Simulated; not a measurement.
SnSb (Stistaite):

```xyz
2
Lattice="2.1534 1.2433 3.5737 -2.1534 1.2433 3.5737 0.0000 -2.4865 3.5737" Properties=species:S:1:pos:R:3 pbc="T T T"
Sb    0.0000    0.0000    5.3606
Sn    0.0000    0.0000    0.0000
```

- Program: an electronic-structure code
- Task: relaxation of cell and atoms
- Functional: RPBE
- Dispersion: D4
- Potentials or basis: built-in PAW
- Cutoff: 420 eV (not typed: the program's choice for these potentials)
- k mesh: 8 × 8 × 8
- Occupations: fermi-dirac, width 0.05 eV
- Spin: no spin polarisation

At the start: volume 28.70 Å³/atom.

Where does the relaxation end?

It ends after 5 steps and the volume is 27.85 Å³/atom (-3.0 %); space group Fm-3m (No. 225, to 0.05 Å).

The path:
```csv
step,energy change (eV),largest force (eV/Å),volume (Å³)
1,0.0000,0.0000,57.41
2,-0.0079,0.0000,54.68
3,-0.0113,0.0000,55.76
4,-0.0113,0.0000,55.70
5,-0.0109,0.0000,55.70
```

Final structure:
```
CELL_PARAMETERS angstrom
2.14336 1.23747 3.50017
-2.14336 1.23747 3.50017
0.00000 -2.47494 3.50017
ATOMIC_POSITIONS crystal
Sb 0.50000 0.50000 0.50000
Sn 0.00000 0.00000 0.00000
```

Caveat: the plane-wave basis is chosen anew once the cell has moved, so the energies of steps on either side of that aren't comparable; pairwise dispersion overbinds metals, which lowers pressure and volume; the PAW data sets come from PBE, with cores solved anew for the run's functional, which leaves a small shift of forces and pressure.

The RPBE+D4 cell relaxation behind this (2 atoms in its input) took 14 s of wall time on 2 threads of Intel Xeon at 2.7 GHz, with a peak memory of 0.43 GiB. The command was `dft run input.yaml --threads 2 --pin off --max-ram 5632MiB --backend cpu --events-out ev --progress --plain --runs-dir out`. The host was shared with other jobs. The program was a development build.
